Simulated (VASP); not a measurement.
**PtSe2: relaxation of cell and atoms with PBE**

The system is PtSe2, a slab with vacuum.

```
CELL_PARAMETERS angstrom
3.75205 0.00000 0.00000
-1.87602 3.24937 0.00000
0.00000 0.00000 25.59300
ATOMIC_POSITIONS crystal
Se 0.66667 0.33333 0.33069
Se 0.33333 0.66667 0.43269
Se 0.66667 0.33333 0.56731
Se 0.33333 0.66667 0.66931
Pt 0.00000 0.00000 0.38181
Pt 0.00000 0.00000 0.61819
```

```yaml
Program: VASP 6.6.1
Task: relaxation of cell and atoms
Functional: PBE
Potentials_or_basis: VASP PAW PBE potentials, release 64 (Se, Pt)
Cutoff: 600 eV
k_mesh: 9 × 9 × 1
Occupations: gaussian, width 0.03 eV
Spin: no spin polarisation
Further_INCAR_settings: ALGO = Normal; EDIFF = 1e-07; IBRION = 2; EDIFFG = -0.005; NSW = 90; ISIF = 3
```

- Relaxed volume: 51.92 Å³/atom
- Relaxed cell: a = 3.749 Å, b = 3.749 Å, c = 25.593 Å, α = 90.00°, β = 90.00°, γ = 120.00°
- Space group after relaxing (to 0.05 Å): P-3m1 (No. 164)
- Energy gained by relaxing: 0.4 meV/atom
- Ionic steps: 30
- Largest force after relaxing: 0.003 eV/Å
- Band gap on the k mesh: 1.10 eV, indirect (least direct gap 1.23 eV)

Forces in eV/Å, atoms in the order of the input:
```
Se   0.000  0.000 -0.003
Se   0.000  0.000  0.001
Se   0.000  0.000 -0.001
Se   0.000  0.000  0.003
Pt   0.000  0.000  0.002
Pt   0.000  0.000 -0.002
```

The path:
```csv
step,energy change (eV),largest force (eV/Å),pressure (GPa),volume (Å³)
1,0.0000,0.0090,0.03,312.02
2,0.0000,0.0108,-0.01,312.24
3,0.0000,0.0064,0.01,312.13
4,0.0000,0.0060,0.01,312.14
5,0.0000,0.0058,0.01,312.14
6,0.0000,0.0089,0.01,312.14
7,0.0000,0.0208,0.02,312.13
8,0.0000,0.0137,0.02,312.13
9,0.0000,0.0138,0.02,312.13
10,0.0000,0.0138,0.02,312.14
11,-0.0001,0.0141,0.02,312.14
12,-0.0001,0.0143,0.02,312.15
13,-0.0001,0.0150,0.02,312.18
14,-0.0002,0.0164,0.02,312.23
15,-0.0004,0.0192,0.02,312.32
16,-0.0006,0.0250,0.01,312.51
17,-0.0008,0.0371,0.02,312.90
18,-0.0008,0.0372,0.02,312.88
19,-0.0009,0.0371,0.02,312.82
20,-0.0011,0.0379,0.03,312.71
21,-0.0014,0.0400,0.04,312.49
22,-0.0019,0.0440,0.07,312.06
23,-0.0021,0.0531,0.14,311.18
24,-0.0023,0.0463,0.12,311.23
25,-0.0025,0.0258,0.05,311.38
26,-0.0024,0.0251,-0.06,311.69
27,-0.0026,0.0131,0.01,311.50
28,-0.0026,0.0136,0.01,311.51
29,-0.0026,0.0110,0.01,311.52
30,-0.0026,0.0031,0.00,311.55
```

Final structure:
```
CELL_PARAMETERS angstrom
3.74918 0.00000 0.00000
-1.87459 3.24688 0.00000
0.00000 0.00000 25.59300
ATOMIC_POSITIONS crystal
Se 0.66667 0.33333 0.32146
Se 0.33333 0.66667 0.42362
Se 0.66667 0.33333 0.57638
Se 0.33333 0.66667 0.67854
Pt 0.00000 0.00000 0.37257
Pt 0.00000 0.00000 0.62743
```

Levels at points of the mesh, in eV from the valence-band top:
| k point | band 18 | band 19 | band 20 | band 21 | band 22 | band 23 | band 24 | band 25 | band 26 |
| --- | --- | --- | --- | --- | --- | --- | --- | --- | --- |
| (0.00, 0.00, 0.00) | -0.41 | -0.19 | -0.19 | -0.17 | -0.17 | 2.75 | 2.75 | 2.79 | 2.79 |

It took 22 min on 1 thread of Intel(R) Xeon(R) 6975P-C (Granite Rapids) (shared host), peak memory 0.55 GiB.

Caveat: spin-orbit coupling is left out, which moves the levels of the heavy elements. As with any semilocal functional, this PBE gap is likely too small.
